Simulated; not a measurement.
## Ba6Lu2W3O18: 135Ba nuclear quadrupole resonance

Cell: a structure deposited in the COD, ions relaxed with PBE at fixed cell.

Space group R-3m:H (No. 166); a = 5.8490, c = 42.5650 Å, γ = 120.00°.

| site | Wyckoff | site symmetry | x | y | z |
| --- | --- | --- | --- | --- | --- |
| Ba1 | 6c | 3m | 0.0000 | 0.0000 | 0.1876 |
| Ba3 | 6c | 3m | 0.0000 | 0.0000 | 0.3638 |
| Ba5 | 6c | 3m | 0.0000 | 0.0000 | 0.0880 |
| Lu | 6c | 3m | 0.0000 | 0.0000 | 0.2752 |
| W9 | 3a | -3m | 0.0000 | 0.0000 | 0.0000 |
| W10 | 6c | 3m | 0.0000 | 0.0000 | 0.4490 |
| O12 | 18h | .m | 0.8405 | 0.1595 | 0.4701 |
| O18 | 18h | .m | 0.1767 | 0.8233 | 0.6926 |
| O24 | 18h | .m | 0.8450 | 0.1550 | 0.5818 |

One atom of each set is listed; the run and its k-mesh use a cell of 29 atoms with edges of 14.58, 14.58, 14.58 Å.

Computed with an electronic-structure code: DFT, PBE, plane waves and PAW, scalar-relativistic, 420 eV cutoff, Γ-centred 4×4×4 k-points, Fermi–Dirac smearing 0.02 eV.

135Ba: I = 3/2, Q = 153.0 mb (year-2017 value). Static lattice, zero field.

(1) Predict the zero-field 135Ba lines of each site.

(2) And for 137Ba (I = 3/2, Q = 236.0 mb) on Ba3?

Answers

(1) For I = 3/2 there is one line, ν = (|C_Q|/2)(1 + η²/3)^½.

| site | atoms | V_zz (10²¹ V/m²) | C_Q (MHz) | η | line frequencies (MHz) |
| --- | --- | --- | --- | --- | --- |
| Ba1 | 2 | 0.052 | 0.191 | 0.00 | 0.0953 |
| Ba3 | 2 | -3.77 | -14.0 | 0.00 | 6.98 |
| Ba5 | 2 | -0.18 | -0.684 | 0.00 | 0.342 |

(2) C_Q scales with Q to -21.5 MHz, with lines at 10.8 MHz.

An axis of threefold or higher order runs through Ba1, Ba3 and Ba5, so V_zz lies along it and η is zero.

Without spin–orbit coupling (the program notes it for Ba) the gradients can shift by some per cent, and by up to a factor of two, as the program warns. The database positions were far from equilibrium, so the relaxed structure may not be the compound's real one.

Time and hardware: the run behind this (29 atoms in its input) needed 13 min (wall time) on one thread of Arm Neoverse V2. The command was `dft run input.yaml --threads 1 --pin off --max-ram 3072MiB --backend cpu --events-out ev --progress --plain --runs-dir out`. The host was shared, and the program was a development build.
